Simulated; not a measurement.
**ScS under changes of volume**

One of the cells (17.233 Å³/atom); the others are scaled copies at fixed shape and fractional positions:

```
Sc S
1.0
     0.00000    2.58300    2.58300
     2.58300    0.00000    2.58300
     2.58300    2.58300    0.00000
Sc S
1 1
Direct
  0.50000 0.50000 0.50000
  0.00000 0.00000 0.00000
```

```yaml
Program: an electronic-structure code
Functional: PBE
Potentials_or_basis: built-in PAW
Cutoff: "420 eV (not typed: the program's choice for these potentials)"
k_mesh: 9 × 9 × 9
Occupations: fermi-dirac, width 0.05 eV
Spin: no spin polarisation
```

| volume (Å³/atom) | energy over the lowest point (meV/atom) | pressure (GPa) |
| --- | --- | --- |
| 16.199 | 48.50 | 11.0 |
| 16.544 | 28.00 | 8.1 |
| 16.889 | 13.47 | 5.5 |
| 17.233 | 4.31 | 3.1 |
| 17.578 | 0.00 | 1.0 |
| 17.923 | 0.07 | -1.0 |
| 18.267 | ? | ? |

What does the run at 18.267 Å³/atom give?

Energy over the lowest point 4.09 meV/atom; pressure -2.7 GPa.

Worked out: A Birch-Murnaghan fit of order 3 (a polynomial in V^(-2/3)) to the other rows has its minimum at 17.74 Å³/atom with B0 = V·E''(V) = 100 GPa and B' = 4.2. It gives 4.10 meV/atom at 18.267 Å³/atom, against the run's 4.09, and -dE/dV = -2.7 GPa, against -2.7.

Energies are extrapolated to zero smearing.

Cost: 7 timed runs behind this (PBE single point; inputs of 2 atoms) needed 1.4 to 2.5 s of wall time each (median 2.1 s), on one thread of Intel Xeon at 2.3 GHz. Launch command: `dft run input.yaml --threads 1 --pin off --max-ram 3584MiB --backend cpu --events-out ev --progress --plain --runs-dir out`. The hosts were shared, so the times are rough. The program was a development build.
